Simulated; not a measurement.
# Mo2C (P-3m1): settings compared

The runs below take Mo2C through relaxation of cell and atoms, with revPBE, BLYP, r2SCAN.

Everything below comes from runs of the program. Logs are shortened: lines on timing, memory, paths and dates and some standing lists are left out, and cuts for length are marked.

## 1. The crystal as given

It takes space group P-3m1 (No. 164, trigonal). The conventional cell has a = 3.056 Å, b = 3.056 Å, c = 4.639 Å, α = 90.00°, β = 90.00°, γ = 120.00°. Mo (site symmetry 3m) has 3 C at 2.11 Å as nearest neighbours. C (site symmetry -3m) is surrounded by 6 Mo at 2.11 Å.

The cell comes from a database or a generator and needn't be the stable form of this composition.

## 2. Relaxation of cell and atoms, revPBE

Input file input.yaml:

```yaml
crystal:
  lattice:
    - [3.0560497016, 0.0, 0.0]
    - [-1.5280248508, 2.6466166768, 0.0]
    - [0.0, 0.0, 4.63895685]
  atoms:
    - { symbol: Mo, position: [0.6666666667, 0.3333333333, 0.75023157] }
    - { symbol: Mo, position: [0.3333333333, 0.6666666667, 0.24976843] }
    - { symbol: C, position: [0.0, 0.0, 0.5] }
hamiltonian:
  xc: revpbe
  pseudopotentials: { kind: paw }
kpoints:
  mp_grid: { grid: [10, 10, 6] }
scf:
  occupations: { method: fermi_dirac, width: 0.05 }
output:
  forces: true
  stress: true
  eigenvalues: true
relax:
  f_tol: 0.01
  max_steps: 40
  cell: { stress_tol: 0.05 }
```

Potentials or basis: built-in PAW.

The run is started by

```sh
dft run input.yaml --threads 2 --pin off --max-ram 5632MiB --backend cpu --events-out ev --progress --plain --runs-dir out
```

What it wrote:

```text
Warning: RAYON_NUM_THREADS=2 ignored (pool sized by the plan → 2); use --threads N
Engine: dft, x86_64-unknown-linux-gnu
Pseudopotentials: kind: paw
Pseudopotential: Mo, paw, valence charge 14, recommended cutoff 420 eV (normal), Mo.paw
Pseudopotential: C, paw, valence charge 4, recommended cutoff 420 eV (normal), C.paw
Functional definition: revPBE
  parameter kappa = 1.245
  parameter beta = 0.06672455060314922
  exchange = pbe_x(kappa = kappa, mu = beta*pi^2/3)
  correlation = pbe_c(beta = beta)
Crystal: 3 atoms, lattice volume = 37.521 Å³
Basis set: ecut = 420 eV, 735 PW (Γ), exchange–correlation on 48×48×64 points (8 copies of the dense FFT grid, shifted against one another)
Bands: 20, of which v1, the nominal top of the filled ones, is band 16 counted from 1 (15 counted from 0)
Symmetry: 12 space group operations
Space group: P-3m1 (ITA 164), of the structure as read, at distance tolerance 3.3e-5 Å
k-points: 72 of 600
Non-local potential: Mo, projectors of the file, l = 0: 3, l = 1: 2, l = 2: 2, l = 3: 1
Non-local potential: C, projectors of the file, l = 0: 2, l = 1: 2, l = 2: 1
PAW form: soft (Blöchl's): semilocal exchange-correlation on the pseudo side does not see the compensation charge
PAW frozen core: Mo, regenerated for the run's functional, and the local potential with it (the file was generated under x = pbe(κ = 0.804, μ = 0.2195149727645171), c = pbe(β = 0.06672455060314922))
PAW frozen core: C, regenerated for the run's functional, and the local potential with it (the file was generated under x = pbe(κ = 0.804, μ = 0.2195149727645171), c = pbe(β = 0.06672455060314922))
PAW one-centre angular grid: Mo, 590 points (default); XC on 64 Gauss nodes
PAW one-centre angular grid: C, 110 points (default); XC on 64 Gauss nodes
Initial density: superposition of atomic densities (neutral atoms: chi_scale 0, normalization atom), corrected by the library's trained network
Initial wavefunctions: pseudopotential atomic-orbital guess
Functional: x = revpbe(κ = 1.245, μ = 0.2195149727645171), c = pbe(β = 0.06672455060314922)
SCF iter   1: F=—  HF=-10174.076366 eV  |F-HF|=—  |Δ(HF+E_count)|=         —  Δρ=7.10e-3  dr2=1.53e-2  ethr=1.77e-3  ⟨swp⟩=5.7  Hψ=6625  notcnv=0
preconditioner: auto → none  [metal: Δε(μ)=0.041 eV  Ē_g=6.329 eV  σ=0.050 eV  W_gap=0.20  n_scr=8 (ndim 8)  ℏωp=24.2 eV  f_vac=0.000  D(μ)=2.02/eV (n_scr^D=22)  sad-step TF]
SCF iter   2: F=—  HF=-10174.074709 eV  |F-HF|=—  |Δ(HF+E_count)|=   1.66e-3  Δρ=3.81e-3  dr2=4.21e-3  ethr=4.79e-5  ⟨swp⟩=1.1  Hψ=2035  notcnv=0
SCF iter   3: F=—  HF=-10174.074326 eV  |F-HF|=—  |Δ(HF+E_count)|=   3.83e-4  Δρ=3.35e-4  dr2=5.87e-5  ethr=1.31e-5  ⟨swp⟩=2.0  Hψ=1860  notcnv=0
SCF iter   4: F=—  HF=-10174.074363 eV  |F-HF|=—  |Δ(HF+E_count)|=   3.75e-5  Δρ=1.89e-4  dr2=4.66e-5  ethr=1.83e-7  ⟨swp⟩=2.0  Hψ=2415  notcnv=0
SCF iter   5: F=—  HF=-10174.074353 eV  |F-HF|=—  |Δ(HF+E_count)|=   1.05e-5  Δρ=5.72e-5  dr2=3.14e-6  ethr=1.46e-7  ⟨swp⟩=2.0  Hψ=1879  notcnv=0
SCF iter   6: F=—  HF=-10174.074352 eV  |F-HF|=—  |Δ(HF+E_count)|=   6.11e-7  Δρ=1.18e-5  dr2=1.25e-7  ethr=9.81e-9  ⟨swp⟩=2.0  Hψ=1946  notcnv=0
SCF iter   7: F=-10174.074352 eV  HF=-10174.074352 eV  |F-HF|=1.30e-9  |Δ(HF+E_count)|=   1.94e-8  Δρ=1.65e-6  dr2=1.67e-9  ethr=3.13e-10  ⟨swp⟩=4.1  Hψ=4708  notcnv=0
SCF 1 converged in 7 iterations: F = -10174.074352 eV  dr2 = 1.67e-9
relax step   1: F+E_penalty+E_count = -10174.07435234 eV  Δ(F+E_penalty+E_count) = +0.000e0 eV  max|allowed force component| = 1.035e-1 eV/Å  Δτ_max = 0.0000 Å  P = +4.607 GPa  Ω = 37.521 Å³  (7 SCF iters, dr2 threshold 1.00e-7 eV, accepted)
Crystal: 3 atoms, lattice volume = 39.096 Å³
Basis set: ecut = 420 eV, 759 PW (Γ), exchange–correlation on 48×48×64 points (8 copies of the dense FFT grid, shifted against one another)
Initial density: handed on by an earlier stage of this run
Initial wavefunctions: those handed on with the density
iter 1 solved again at ethr=3.11e-5 eV; its pass at ethr=3.10e-3 eV (dr2=9.97e-3 eV) is discarded
SCF iter   1: F=—  HF=-10174.049094 eV  |F-HF|=—  |Δ(HF+E_count)|=         —  Δρ=5.43e-3  dr2=1.03e-2  ethr=3.11e-5  ⟨swp⟩=1.2  Hψ=8914  notcnv=0
preconditioner: auto → Kerker (q_TF=auto, 2.639 Å⁻¹)  [metal: Δε(μ)=0.026 eV  Ē_g=6.151 eV  σ=0.050 eV  W_gap=0.13  n_scr=10 (ndim 8)  ℏωp=23.8 eV  f_vac=0.000  D(μ)=1.70/eV (n_scr^D=22)]
SCF iter   2: F=—  HF=-10174.048179 eV  |F-HF|=—  |Δ(HF+E_count)|=   9.15e-4  Δρ=2.95e-3  dr2=2.33e-3  ethr=3.11e-5  ⟨swp⟩=2.0  Hψ=1682  notcnv=0
[... 35 lines left out ...]
preconditioner: auto → none  [metal: Δε(μ)=0.032 eV  Ē_g=6.262 eV  σ=0.050 eV  W_gap=0.15  n_scr=8 (ndim 8)  ℏωp=24.1 eV  f_vac=0.000  D(μ)=1.92/eV (n_scr^D=22)]
SCF iter   2: F=—  HF=-10174.083318 eV  |F-HF|=—  |Δ(HF+E_count)|=   3.89e-5  Δρ=3.33e-5  dr2=1.50e-7  ethr=1.58e-8  ⟨swp⟩=2.0  Hψ=1924  notcnv=0
iter 3 did not close the SCF: its close was put off for the readings that it lacked (scf_convergence_deferred on its scf_iter line)
SCF iter   3: F=-10174.083318 eV  HF=-10174.083318 eV  |F-HF|=3.03e-9  |Δ(HF+E_count)|=   1.47e-8  Δρ=1.36e-5  dr2=2.80e-8  ethr=4.70e-10  ⟨swp⟩=2.7  Hψ=2553  notcnv=0
iter 4 did not close the SCF: its close was put off for the readings that it lacked (scf_convergence_deferred on its scf_iter line)
SCF iter   4: F=-10174.083318 eV  HF=-10174.083318 eV  |F-HF|=3.40e-9  |Δ(HF+E_count)|=   8.35e-9  Δρ=2.60e-6  dr2=4.30e-9  ethr=8.74e-11  ⟨swp⟩=2.0  Hψ=1991  notcnv=0
iter 5 did not close the SCF: its close was put off for the readings that it lacked (scf_convergence_deferred on its scf_iter line)
SCF iter   5: F=-10174.083318 eV  HF=-10174.083318 eV  |F-HF|=4.91e-10  |Δ(HF+E_count)|=  5.42e-10  Δρ=8.73e-7  dr2=6.07e-10  ethr=1.34e-11  ⟨swp⟩=2.0  Hψ=2129  notcnv=0
SCF iter   6: F=-10174.083318 eV  HF=-10174.083318 eV  |F-HF|=0.00e0  |Δ(HF+E_count)|=  1.35e-10  Δρ=2.64e-7  dr2=1.36e-11  ethr=1.90e-12  ⟨swp⟩=1.0  Hψ=3694  notcnv=0
SCF 5 converged in 6 iterations: F = -10174.083318 eV  dr2 = 1.36e-11
relax step   5: F+E_penalty+E_count = -10174.08331822 eV  Δ(F+E_penalty+E_count) = -3.462e-5 eV  max|allowed force component| = 7.797e-6 eV/Å  Δτ_max = 0.0001 Å  P = +0.006 GPa  Ω = 38.107 Å³  energy of the carried Pulay correction = -6.276e-4 eV  (6 SCF iters, dr2 threshold 8.02e-8 eV, accepted)
Initial wavefunctions: pseudopotential atomic-orbital guess (no wavefunctions were taken with the density)
iter 1 solved again at ethr=8.76e-8 eV; its pass at ethr=3.10e-3 eV (dr2=2.80e-5 eV) is discarded
SCF iter   1: F=—  HF=-10174.083996 eV  |F-HF|=—  |Δ(HF+E_count)|=         —  Δρ=9.86e-5  dr2=3.32e-7  ethr=8.76e-8  ⟨swp⟩=3.3  Hψ=9939  notcnv=0
preconditioner: auto → none  [metal: Δε(μ)=0.032 eV  Ē_g=6.261 eV  σ=0.050 eV  W_gap=0.15  n_scr=8 (ndim 8)  ℏωp=24.1 eV  f_vac=0.000  D(μ)=1.92/eV (n_scr^D=22)]
SCF iter   2: F=—  HF=-10174.084040 eV  |F-HF|=—  |Δ(HF+E_count)|=   4.42e-5  Δρ=4.85e-5  dr2=6.31e-8  ethr=1.04e-9  ⟨swp⟩=2.5  Hψ=2417  notcnv=0
SCF iter   3: F=—  HF=-10174.084041 eV  |F-HF|=—  |Δ(HF+E_count)|=   1.29e-6  Δρ=8.70e-6  dr2=1.28e-8  ethr=1.97e-10  ⟨swp⟩=2.1  Hψ=2080  notcnv=0
SCF iter   4: F=—  HF=-10174.084041 eV  |F-HF|=—  |Δ(HF+E_count)|=   3.46e-8  Δρ=1.94e-6  dr2=1.90e-9  ethr=4.00e-11  ⟨swp⟩=2.0  Hψ=2060  notcnv=0
SCF iter   5: F=—  HF=-10174.084041 eV  |F-HF|=—  |Δ(HF+E_count)|=  5.15e-10  Δρ=6.91e-7  dr2=3.93e-11  ethr=5.95e-12  ⟨swp⟩=2.0  Hψ=1972  notcnv=0
SCF iter   6: F=-10174.084041 eV  HF=-10174.084041 eV  |F-HF|=1.82e-12  |Δ(HF+E_count)|=  1.07e-10  Δρ=1.16e-7  dr2=1.59e-12  ethr=1.00e-12  ⟨swp⟩=5.1  Hψ=5840  notcnv=0
SCF 6 converged in 6 iterations: F = -10174.084041 eV  dr2 = 1.59e-12
relax step   6: F+E_penalty+E_count = -10174.08404132 eV  Δ(F+E_penalty+E_count) = -7.231e-4 eV  max|allowed force component| = 1.059e-4 eV/Å  Δτ_max = 0.0000 Å  P = +0.020 GPa  Ω = 38.107 Å³  stress off target by 2.29e-2 GPa  SCF on the basis re-selected at this cell (its energy is not comparable with the rows above)  (6 SCF iters)
basis re-selected at this cell: Δ(F+E_penalty+E_count) = -7.231e-4 eV, ΔP = +0.014 GPa vs the last step (what re-selecting the basis moved, of the pressure what is left beyond the Pulay correction that the steps carried, after the strain that the cell walked since its last selection, with what the two solves' SCF thresholds leave and, on support functions, any second-order correction that the steps lacked; it is no measure of the basis error at this ecutwfc). This SCF's stress stands 2.29e-2 GPa from its target on what of the cell is left free (relax.cell.stress_tol is 5.00e-2 GPa) and its largest allowed force component is 1.06e-4 eV/Å (relax.f_tol is 1.00e-2 eV/Å): within both
SCF converged after 6 iterations
Free energy (F): -10174.084041 eV
Harris-Foulkes:  -10174.084041 eV  (|F-HF|=1.82e-12)
Internal energy: -10174.068670 eV  (E = F + TS)
E sigma→0 (E₀):  -10174.076356 eV
Entropy (-TS):   -0.015372 eV (-5.124 meV/atom)
Fermi energy:    19.538969 eV
--- Per-component energies (eV) ---
  E_band       = -123.401146
  E_kinetic    = 969.685249
  E_local      = -1762.727571  (includes V_loc(G=0)·N_el)
  E_nonlocal   = 309.023861
  E_hartree    = 585.169797
  E_xc         = -415.786083
  E_vxc        = -518.207129  (∫ρ·V_xc dr)
  E_paw        = -6511.161788  (= ΣΔE_a)
  E_vpaw       = -291.515252  (= ΣTr[D̂ρ^β])
  E_aug_tail   = 0.000077  (compensation charges beyond the density's cutoff)
  E_ewald      = -3348.129369
  E_core_change = -0.142843  (= ΣΔE_core)
  E_smearing   = -0.015372  (= −TS)
  E_closure    = 0.000000  (closes the sum)
  Σ components = -10174.084041   (vs F -10174.084041, Δ=0.00e0)
--- Forces (eV/Å), atoms counted from 1 ---
  atom   1  Mo     0.00000000     0.00000000    -0.00010586
  atom   2  Mo    -0.00000000    -0.00000000     0.00010586
  atom   3  C      0.00000000     0.00000000     0.00000000
  max |Σ_I F_I| component: 1.36e-20 eV/Å
--- Stress (GPa, compression-positive) ---
        0.018366      -0.000000      -0.000000
       -0.000000       0.018366       0.000000
        0.000000       0.000000       0.022949
  P = ⅓ Tr σ = 0.0199 GPa (0.199 kbar)
--- Band table (eV; the first three rows and the last of 72) ---
  k-point 0: bands = ["-42.0452", "-41.8956", "-16.5662", "-15.8903", "-15.8903", "-15.7560", "-15.7560", "-15.6195", "6.5149", "12.4308", "14.6429", "14.6429", "17.0074", "18.2367", "18.3344", "18.3344", "18.5642", "18.5642", "20.0940", "20.0940"]
  k-point 1: bands = ["-42.0354", "-41.9057", "-16.5071", "-15.8814", "-15.8814", "-15.7650", "-15.7650", "-15.6854", "6.6048", "12.3685", "14.5639", "14.5639", "16.9725", "18.0049", "18.0812", "18.0812", "18.8738", "18.8738", "20.4124", "20.4124"]
  k-point 2: bands = ["-42.0086", "-41.9331", "-16.3449", "-15.8611", "-15.8569", "-15.8569", "-15.7897", "-15.7897", "6.7955", "12.2181", "14.4252", "14.4252", "16.9283", "17.6634", "17.7082", "17.7082", "19.6403", "19.6403", "20.8201", "20.8201"]
  k-point 71: bands = ["-41.9044", "-41.9028", "-16.4049", "-16.3915", "-16.2142", "-16.1558", "-15.7862", "-15.7831", "7.7115", "13.2048", "13.3786", "14.5374", "17.1054", "17.3802", "17.4226", "18.8646", "19.7981", "20.5687", "22.3106", "22.7810"]
--- Relaxed structure (5 steps of the walk, 4 accepted, 1 SCFs on fresh bases) ---
  F+E_penalty+E_count = -10174.08404132 eV   max|allowed force component| = 1.059e-4 eV/Å   (the final SCF, on the basis selected at the relaxed cell)
  cell:  # Å, volume = 38.1070 Å³
    - [3.063207405851597, 0.0, 0.0]
    - [-1.5316037029257985, 2.6528154305281118, 3.2481268841072966e-33]
    - [0.0, 5.693276472843392e-33, 4.689443179021027]
  atoms:
    - { symbol: Mo, position: [0.6666666666666666, 0.3333333333333333, 0.7499588060016839] }
    - { symbol: Mo, position: [0.3333333333333333, 0.6666666666666666, 0.2500411939983159] }
    - { symbol: C, position: [1.8047248882621924e-35, 8.08550093099296e-36, 0.49999999999999994] }
```

Run time: 4.8 s. Hardware: 2 threads of Intel Xeon 6975P-C (Granite Rapids), shared host; peak memory 0.42 GiB.

What came out:

| Quantity | Value |
| --- | --- |
| Free energy | -10174.0840 eV |
| Relaxed volume | 12.70 Å³/atom |
| Relaxed cell | a = 3.063 Å, b = 3.063 Å, c = 4.689 Å, α = 90.00°, β = 90.00°, γ = 120.00° |
| Space group after relaxing (to 0.05 Å) | P-3m1 (No. 164) |
| Energy gained by relaxing | 3.2 meV/atom |
| Ionic steps | 5 |
| Pressure after relaxing | 0.0 GPa |
| Band gap on the k mesh | none (metal or under the smearing width) |

Step by step:
```csv
step,energy change (eV),largest force (eV/Å),volume (Å³)
1,0.0000,0.1035,37.52
2,-0.0086,0.0963,38.13
3,-0.0089,0.0077,38.12
4,-0.0090,0.0000,38.11
5,-0.0097,0.0001,38.11
```

Final structure:
```cif
data_structure
_symmetry_space_group_name_H-M 'P 1'
_symmetry_Int_Tables_number 1
_cell_length_a 3.0632
_cell_length_b 3.0632
_cell_length_c 4.6894
_cell_angle_alpha 90.000
_cell_angle_beta 90.000
_cell_angle_gamma 120.000
_cell_volume 38.11
loop_
_atom_site_label
_atom_site_type_symbol
_atom_site_fract_x
_atom_site_fract_y
_atom_site_fract_z
_atom_site_occupancy
Mo1 Mo 0.66667 0.33333 0.74996 1
Mo2 Mo 0.33333 0.66667 0.25004 1
C1 C 0.00000 0.00000 0.50000 1
```

Caveat: the plane-wave basis is chosen anew once the cell has moved, so the energies of steps on either side of that aren't comparable; the PAW data sets come from PBE, with cores solved anew for the run's functional, which leaves a small shift of forces and pressure.

## 3. Relaxation of cell and atoms, BLYP

Changes to input.yaml since step 2:

```diff
@@ -10,3 +10,3 @@
 hamiltonian:
-  xc: revpbe
+  xc: blyp
   pseudopotentials: { kind: paw }
@@ -20,2 +20,6 @@
   eigenvalues: true
+  write_density: true
+  write_potential: true
+  elf: true
+  volumetric_format: npy
 relax:
```

Potentials or basis: built-in PAW.

The run is started by

```sh
dft run input.yaml --threads 2 --pin off --max-ram 5632MiB --backend cpu --events-out ev --progress --plain --runs-dir out
```

Wall time 6.9 s (2 threads of Intel Xeon 6975P-C (Granite Rapids), shared host); peak memory 0.43 GiB.

The run converged. Its results:

```
Free energy                            : -10189.9532 eV
Relaxed volume                         : 13.09 Å³/atom
Relaxed cell                           : a = 3.100 Å, b = 3.100 Å, c = 4.715 Å, α = 90.00°, β = 90.00°, γ = 120.00°
Space group after relaxing (to 0.05 Å) : P-3m1 (No. 164)
Energy gained by relaxing              : 23.6 meV/atom
Ionic steps                            : 7
Pressure after relaxing                : 0.0 GPa
Band gap on the k mesh                 : none (metal or under the smearing width)
```

Step by step:
```csv
step,energy change (eV),largest force (eV/Å),volume (Å³)
1,0.0000,0.4702,37.52
2,-0.0649,0.2526,39.43
3,-0.0684,0.0170,39.25
4,-0.0684,0.0023,39.24
5,-0.0708,0.0023,39.24
6,-0.0708,0.0001,39.26
7,-0.0708,0.0001,39.26
```

Final structure:
```
CELL_PARAMETERS angstrom
3.10048 0.00000 0.00000
-1.55024 2.68509 0.00000
0.00000 0.00000 4.71535
ATOMIC_POSITIONS crystal
Mo 0.66667 0.33333 0.75055
Mo 0.33333 0.66667 0.24945
C 0.00000 0.00000 0.50000
```

Levels at points of the mesh, in eV from the Fermi level:
| k point | band 14 | band 15 | band 16 | band 17 | band 18 | band 19 |
| --- | --- | --- | --- | --- | --- | --- |
| (0.00, 0.00, 0.00) | -1.15 | -1.12 | -1.12 | -0.95 | -0.95 | 0.50 |
| (0.00, 0.00, -0.50) | -1.88 | -1.88 | -1.84 | 0.69 | 0.69 | 1.18 |
| (0.00, -0.50, 0.00) | -2.44 | -1.16 | 1.06 | 1.82 | 2.33 | 2.34 |
| (0.00, -0.50, -0.50) | -1.63 | -1.39 | -0.39 | 0.64 | 1.40 | 1.86 |

Caveat: the plane-wave basis is chosen anew once the cell has moved, so the energies of steps on either side of that aren't comparable; the PAW data sets come from PBE, with cores solved anew for the run's functional, which leaves a small shift of forces and pressure.

## 4. Relaxation of cell and atoms, r2SCAN

Changes to input.yaml since step 3:

```diff
@@ -10,3 +10,3 @@
 hamiltonian:
-  xc: blyp
+  xc: r2scan
   pseudopotentials: { kind: paw }
@@ -20,6 +20,2 @@
   eigenvalues: true
-  write_density: true
-  write_potential: true
-  elf: true
-  volumetric_format: npy
 relax:
```

The run is started by

```sh
dft run input.yaml --threads 2 --pin off --max-ram 5632MiB --backend cpu --events-out ev --progress --plain --runs-dir out
```

Run time: 9.2 s. Hardware: 2 threads of Intel Xeon 6975P-C (Granite Rapids), shared host; peak memory 0.52 GiB.

The run converged. Its results:

| Property | Result |
| --- | --- |
| Free energy | -10187.0614 eV |
| Relaxed volume | 12.48 Å³/atom |
| Relaxed cell | a = 3.046 Å, b = 3.046 Å, c = 4.660 Å, α = 90.00°, β = 90.00°, γ = 120.00° |
| Space group after relaxing (to 0.05 Å) | P-3m1 (No. 164) |
| Energy gained by relaxing | 0.4 meV/atom |
| Ionic steps | 6 |
| Pressure after relaxing | 0.0 GPa |
| Band gap on the k mesh | none (metal or under the smearing width) |

Step by step:
```tsv
step	energy change (eV)	largest force (eV/Å)	volume (Å³)
1	0.0000	0.0520	37.52
2	-0.0010	0.0153	37.39
3	-0.0012	0.0115	37.46
4	-0.0013	0.0027	37.44
5	-0.0013	0.0012	37.45
6	-0.0012	0.0012	37.45
```

Final structure:
```
CELL_PARAMETERS angstrom
3.04636 0.00000 0.00000
-1.52318 2.63822 0.00000
0.00000 0.00000 4.65983
ATOMIC_POSITIONS crystal
Mo 0.66667 0.33333 0.75087
Mo 0.33333 0.66667 0.24913
C 0.00000 0.00000 0.50000
```

Levels at points of the mesh, in eV from the Fermi level:
```csv
k point,band 13,band 14,band 15,band 16,band 17,band 18,band 19,band 20
"(0.00, 0.00, 0.00)",-2.83,-1.36,-1.27,-1.27,-1.06,-1.06,0.59,0.59
"(0.00, 0.00, -0.50)",-2.83,-2.23,-2.09,-2.09,0.73,0.73,1.39,1.39
"(0.00, -0.50, 0.00)",-5.00,-2.88,-1.37,1.30,2.05,2.53,2.68,3.07
"(0.00, -0.50, -0.50)",-3.73,-2.01,-1.66,-0.45,0.62,1.69,2.18,2.79
```

Caveat: the plane-wave basis is chosen anew once the cell has moved, so the energies of steps on either side of that aren't comparable; the PAW data sets come from PBE, with cores solved anew for the run's functional, which leaves a small shift of forces and pressure.

## 5. Overview

```csv
level,cutoff (eV),gap on the mesh (eV),pressure (GPa),relaxed volume (Å³/atom)
revPBE,420,none,0.0,12.70
BLYP,420,none,0.0,13.09
r2SCAN,500,none,0.0,12.48
```

Alike in all rows: task relaxation of cell and atoms; potentials or basis built-in PAW; no spin polarisation; cell relaxed; k mesh 10 × 10 × 6; smearing fermi-dirac 0.05 eV.

Caveats: the plane-wave basis is chosen anew once the cell has moved, so the energies of steps on either side of that aren't comparable; the PAW data sets come from PBE, with cores solved anew for the run's functional, which leaves a small shift of forces and pressure.

Absolute energies hang on the potentials; compare differences alone.
